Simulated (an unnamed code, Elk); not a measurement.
**NaH (Fm-3m): two all-electron programs compared**

```xyz
2
Lattice="0.0000 2.4400 2.4400 2.4400 0.0000 2.4400 2.4400 2.4400 0.0000" Properties=species:S:1:pos:R:3 pbc="T T T"
Na    0.0000    0.0000    0.0000
H     2.4400    2.4400    2.4400
```

Cell and positions are as listed in the database, not relaxed. Both programs use PBEsol, scalar-relativistic bands, a 8×8×8 mesh for the density and a 16×16×16 mesh for the levels. Elk 11.2.3 with local patches: APW+lo, RKmax 7.5, extra and conduction local orbitals on the fine mesh. The unnamed code: LAPW with a basis error target of 1 meV/atom.

(1) Elk gives a gap of 3.522 eV and a least direct gap of 4.404 eV on the mesh. What does the unnamed code give?

(2) How do the interband spectra along x compare, as means of ε₂ over windows of 3 eV (independent particles; Gaussian lines of σ = 0.15 eV in the unnamed code, Lorentzian lines of half width 0.14 eV in Elk)?

No band mass at Γ could be compared: the edges lie elsewhere.

## Answers

(1) 3.523 and 4.405 eV: differences of 1 and 1 meV.

(2) 

| window (eV) | Elk | unnamed code | unnamed code/Elk |
| --- | --- | --- | --- |
| 3 to 6 | 4.10 | 4.38 | 1.07 |
| 6 to 9 | 1.77 | 1.70 | 0.96 |
| 9 to 12 | 0.52 | 0.49 | 0.95 |
| 12 to 15 | 0.23 | 0.22 | 0.97 |
| 15 to 18 | 0.09 | 0.09 | – |

Lorentzian tails move some weight between windows, most of all next to a gap or a strong peak.

Limits of these numbers: semilocal gaps are low, and what follows the gap (onsets, screening, light masses) shifts with it.

Cost (inputs of 2 atoms; wall time, on one thread of Arm Neoverse V1 or Arm Neoverse V2): PBEsol band structure in the unnamed code, 22 s. Time covers all that its run computed. The hosts were shared with other jobs. The unnamed code was a development build.
